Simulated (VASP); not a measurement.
CuF2, 6 atoms in the cell. It takes space group P2_1/c (No. 14, monoclinic). Conventional cell: a = 3.309 Å, b = 4.569 Å, c = 5.362 Å, α = 90.00°, β = 121.11°, γ = 90.00°. Around Cu (site symmetry -1) lie 4 F at 1.92 to 1.94 Å. F (site symmetry 1) has 2 Cu at 1.92 to 1.94 Å as nearest neighbours. 

* Program: VASP 6.6.1
* Task: single point
* Functional: PBEsol
* Potentials or basis: VASP PAW PBE potentials, release 64 (Cu, F)
* Cutoff: 520 eV
* k mesh: 8 × 5 × 5
* Occupations: gaussian, width 0.05 eV
* Spin: collinear spin, ferromagnetic start
* Starting moments: [0.6, 0.6, 0.0, 0.0, 0.0, 0.0] μB
* Hubbard terms: Cu d U = 6 eV
* Further INCAR settings: ALGO = Fast; EDIFF = 1e-06

Potentials or basis: VASP PAW PBE potentials, release 64 (Cu, F).

Run with:

```console
$ cat potpaw_PBE.64/Cu/POTCAR potpaw_PBE.64/F/POTCAR > POTCAR
$ mpirun -np 1 vasp_std > vasp.out
```

Hardware: 1 thread of Intel(R) Xeon(R) Platinum 8375C CPU @ 2.90GHz (Ice Lake), with other jobs on the host.

Task: Estimate the wall time of this run.

Result: Wall time 6.6 min on 1 thread of Intel(R) Xeon(R) Platinum 8375C CPU @ 2.90GHz (Ice Lake), with other jobs on the host, peak memory 0.35 GiB. Counts: scf iterations 18, k points 63.
